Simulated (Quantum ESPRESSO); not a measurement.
A run of Quantum ESPRESSO 7.5 is set up as follows.

The input pw.in:

```
&CONTROL
  calculation = 'scf'
  prefix = 'pwscf'
  outdir = './tmp'
  pseudo_dir = './pseudo'
  tprnfor = .true.
  tstress = .true.
  disk_io = 'low'
/
&SYSTEM
  ibrav = 0
  celldm(1) = 8
  nat = 3
  ntyp = 2
  ecutwfc = 45
  ecutrho = 360
  nbnd = 21
  occupations = 'smearing'
  smearing = 'fd'
  degauss = 0.00367493
/
&ELECTRONS
  conv_thr = 6d-10
  electron_maxstep = 120
  mixing_beta = 0.5
/
ATOMIC_SPECIES
Pb   207.2000 pb_pbesol_v1.uspp.F.UPF
I    126.9045 i_pbesol_v1.uspp.F.UPF
CELL_PARAMETERS alat
  1.0759628122088   0.0000000000000   0.0000000000000
 -0.5379814061044   0.9318111288912   0.0000000000000
  0.0000000000000   0.0000000000000   1.6480773964392
ATOMIC_POSITIONS crystal
Pb     0.0000000000    0.0000000000    0.0000000000
I      0.6666666667    0.3333333333    0.7350000000
I      0.3333333333    0.6666666667    0.2650000000
K_POINTS automatic
7 7 4 0 0 0
```

Contents of bands_first_try.in:

```
&CONTROL
  calculation = 'bands'
  prefix = 'pwscf'
  outdir = './tmp'
  pseudo_dir = './pseudo'
  disk_io = 'low'
  verbosity = 'high'
/
&SYSTEM
  ibrav = 0
  celldm(1) = 8
  nat = 3
  ntyp = 2
  ecutwfc = 45
  ecutrho = 360
  nbnd = 21
  occupations = 'smearing'
  smearing = 'fd'
  degauss = 0.00367493
/
&ELECTRONS
  conv_thr = 1d-08
  electron_maxstep = 120
  mixing_beta = 0.5
  diago_full_acc = .true.
  startingwfc = 'random'
/
ATOMIC_SPECIES
Pb   207.2000 pb_pbesol_v1.uspp.F.UPF
I    126.9045 i_pbesol_v1.uspp.F.UPF
CELL_PARAMETERS alat
  1.0759628122088   0.0000000000000   0.0000000000000
 -0.5379814061044   0.9318111288912   0.0000000000000
  0.0000000000000   0.0000000000000   1.6480773964392
ATOMIC_POSITIONS crystal
Pb     0.0000000000    0.0000000000    0.0000000000
I      0.6666666667    0.3333333333    0.7350000000
I      0.3333333333    0.6666666667    0.2650000000
K_POINTS crystal
60
 0.0000000000  0.0000000000  0.0000000000 1
 0.0714285714  0.0000000000  0.0000000000 1
 0.1428571429  0.0000000000  0.0000000000 1
 0.2142857143  0.0000000000  0.0000000000 1
 0.2857142857  0.0000000000  0.0000000000 1
 0.3571428571  0.0000000000  0.0000000000 1
 0.4285714286  0.0000000000  0.0000000000 1
 0.5000000000  0.0000000000  0.0000000000 1
 0.4583333333  0.0833333333  0.0000000000 1
 0.4166666667  0.1666666667  0.0000000000 1
 0.3750000000  0.2500000000  0.0000000000 1
 0.3333333333  0.3333333333  0.0000000000 1
 0.2962962963  0.2962962963  0.0000000000 1
 0.2592592593  0.2592592593  0.0000000000 1
 0.2222222222  0.2222222222  0.0000000000 1
 0.1851851852  0.1851851852  0.0000000000 1
 0.1481481481  0.1481481481  0.0000000000 1
 0.1111111111  0.1111111111  0.0000000000 1
 0.0740740741  0.0740740741  0.0000000000 1
 0.0370370370  0.0370370370  0.0000000000 1
 0.0000000000  0.0000000000  0.0000000000 1
 0.0000000000  0.0000000000  0.1250000000 1
 0.0000000000  0.0000000000  0.2500000000 1
 0.0000000000  0.0000000000  0.3750000000 1
 0.0000000000  0.0000000000  0.5000000000 1
 0.0625000000  0.0000000000  0.5000000000 1
 0.1250000000  0.0000000000  0.5000000000 1
 0.1875000000  0.0000000000  0.5000000000 1
 0.2500000000  0.0000000000  0.5000000000 1
 0.3125000000  0.0000000000  0.5000000000 1
 0.3750000000  0.0000000000  0.5000000000 1
 0.4375000000  0.0000000000  0.5000000000 1
 0.5000000000  0.0000000000  0.5000000000 1
 0.4666666667  0.0666666667  0.5000000000 1
 0.4333333333  0.1333333333  0.5000000000 1
 0.4000000000  0.2000000000  0.5000000000 1
 0.3666666667  0.2666666667  0.5000000000 1
 0.3333333333  0.3333333333  0.5000000000 1
 0.3030303030  0.3030303030  0.5000000000 1
 0.2727272727  0.2727272727  0.5000000000 1
 0.2424242424  0.2424242424  0.5000000000 1
 0.2121212121  0.2121212121  0.5000000000 1
 0.1818181818  0.1818181818  0.5000000000 1
 0.1515151515  0.1515151515  0.5000000000 1
 0.1212121212  0.1212121212  0.5000000000 1
 0.0909090909  0.0909090909  0.5000000000 1
 0.0606060606  0.0606060606  0.5000000000 1
 0.0303030303  0.0303030303  0.5000000000 1
 0.0000000000  0.0000000000  0.5000000000 1
 0.5000000000  0.0000000000  0.5000000000 1
 0.5000000000  0.0000000000  0.4000000000 1
 0.5000000000  0.0000000000  0.3000000000 1
 0.5000000000  0.0000000000  0.2000000000 1
 0.5000000000  0.0000000000  0.1000000000 1
 0.5000000000  0.0000000000  0.0000000000 1
 0.3333333333  0.3333333333  0.0000000000 1
 0.3333333333  0.3333333333  0.1250000000 1
 0.3333333333  0.3333333333  0.2500000000 1
 0.3333333333  0.3333333333  0.3750000000 1
 0.3333333333  0.3333333333  0.5000000000 1
```

File bands.in:

```
&CONTROL
  calculation = 'bands'
  prefix = 'pwscf'
  outdir = './tmp'
  pseudo_dir = './pseudo'
  disk_io = 'low'
  verbosity = 'high'
/
&SYSTEM
  ibrav = 0
  celldm(1) = 8
  nat = 3
  ntyp = 2
  ecutwfc = 45
  ecutrho = 360
  nbnd = 21
  occupations = 'smearing'
  smearing = 'fd'
  degauss = 0.00367493
/
&ELECTRONS
  conv_thr = 1d-08
  electron_maxstep = 120
  mixing_beta = 0.5
  diago_full_acc = .true.
/
ATOMIC_SPECIES
Pb   207.2000 pb_pbesol_v1.uspp.F.UPF
I    126.9045 i_pbesol_v1.uspp.F.UPF
CELL_PARAMETERS alat
  1.0759628122088   0.0000000000000   0.0000000000000
 -0.5379814061044   0.9318111288912   0.0000000000000
  0.0000000000000   0.0000000000000   1.6480773964392
ATOMIC_POSITIONS crystal
Pb     0.0000000000    0.0000000000    0.0000000000
I      0.6666666667    0.3333333333    0.7350000000
I      0.3333333333    0.6666666667    0.2650000000
K_POINTS crystal
60
 0.0000000000  0.0000000000  0.0000000000 1
 0.0714285714  0.0000000000  0.0000000000 1
 0.1428571429  0.0000000000  0.0000000000 1
 0.2142857143  0.0000000000  0.0000000000 1
 0.2857142857  0.0000000000  0.0000000000 1
 0.3571428571  0.0000000000  0.0000000000 1
 0.4285714286  0.0000000000  0.0000000000 1
 0.5000000000  0.0000000000  0.0000000000 1
 0.4583333333  0.0833333333  0.0000000000 1
 0.4166666667  0.1666666667  0.0000000000 1
 0.3750000000  0.2500000000  0.0000000000 1
 0.3333333333  0.3333333333  0.0000000000 1
 0.2962962963  0.2962962963  0.0000000000 1
 0.2592592593  0.2592592593  0.0000000000 1
 0.2222222222  0.2222222222  0.0000000000 1
 0.1851851852  0.1851851852  0.0000000000 1
 0.1481481481  0.1481481481  0.0000000000 1
 0.1111111111  0.1111111111  0.0000000000 1
 0.0740740741  0.0740740741  0.0000000000 1
 0.0370370370  0.0370370370  0.0000000000 1
 0.0000000000  0.0000000000  0.0000000000 1
 0.0000000000  0.0000000000  0.1250000000 1
 0.0000000000  0.0000000000  0.2500000000 1
 0.0000000000  0.0000000000  0.3750000000 1
 0.0000000000  0.0000000000  0.5000000000 1
 0.0625000000  0.0000000000  0.5000000000 1
 0.1250000000  0.0000000000  0.5000000000 1
 0.1875000000  0.0000000000  0.5000000000 1
 0.2500000000  0.0000000000  0.5000000000 1
 0.3125000000  0.0000000000  0.5000000000 1
 0.3750000000  0.0000000000  0.5000000000 1
 0.4375000000  0.0000000000  0.5000000000 1
 0.5000000000  0.0000000000  0.5000000000 1
 0.4666666667  0.0666666667  0.5000000000 1
 0.4333333333  0.1333333333  0.5000000000 1
 0.4000000000  0.2000000000  0.5000000000 1
 0.3666666667  0.2666666667  0.5000000000 1
 0.3333333333  0.3333333333  0.5000000000 1
 0.3030303030  0.3030303030  0.5000000000 1
 0.2727272727  0.2727272727  0.5000000000 1
 0.2424242424  0.2424242424  0.5000000000 1
 0.2121212121  0.2121212121  0.5000000000 1
 0.1818181818  0.1818181818  0.5000000000 1
 0.1515151515  0.1515151515  0.5000000000 1
 0.1212121212  0.1212121212  0.5000000000 1
 0.0909090909  0.0909090909  0.5000000000 1
 0.0606060606  0.0606060606  0.5000000000 1
 0.0303030303  0.0303030303  0.5000000000 1
 0.0000000000  0.0000000000  0.5000000000 1
 0.5000000000  0.0000000000  0.5000000000 1
 0.5000000000  0.0000000000  0.4000000000 1
 0.5000000000  0.0000000000  0.3000000000 1
 0.5000000000  0.0000000000  0.2000000000 1
 0.5000000000  0.0000000000  0.1000000000 1
 0.5000000000  0.0000000000  0.0000000000 1
 0.3333333333  0.3333333333  0.0000000000 1
 0.3333333333  0.3333333333  0.1250000000 1
 0.3333333333  0.3333333333  0.2500000000 1
 0.3333333333  0.3333333333  0.3750000000 1
 0.3333333333  0.3333333333  0.5000000000 1
```

Potentials or basis: GBRV 1.5 PBEsol.

Launch:

```sh
$ OMP_NUM_THREADS=1 mpirun -n 2 pw.x -nk 2 -in pw.in > pw.out
$ OMP_NUM_THREADS=1 mpirun -n 2 pw.x -nk 2 -in bands_first_try.in > bands_first_try.out
$ OMP_NUM_THREADS=1 mpirun -n 2 pw.x -nk 2 -in bands.in > bands.out
```

(1) Predict the band gap along the path.

(2) What does it give for the pressure?

(3) What does it give for the band gap on the k mesh?

Answers

(1) 2.12 eV, direct.

(2) 0.0 GPa.

(3) 2.12 eV, direct.

Caveat: some levels on the path didn't converge; spin-orbit coupling is left out, which as a rule narrows the gap of such compounds by several tenths of an eV; this functional lacks dispersion, which binds the layers, so the pressure and a relaxed spacing across them are unreliable.

The PBEsol band structure behind this (3 atoms in its input) took 2.1 min of wall time on 2 MPI ranks of Intel Xeon Platinum 8375C (Ice Lake). The host was shared with other jobs, which can slow a run.
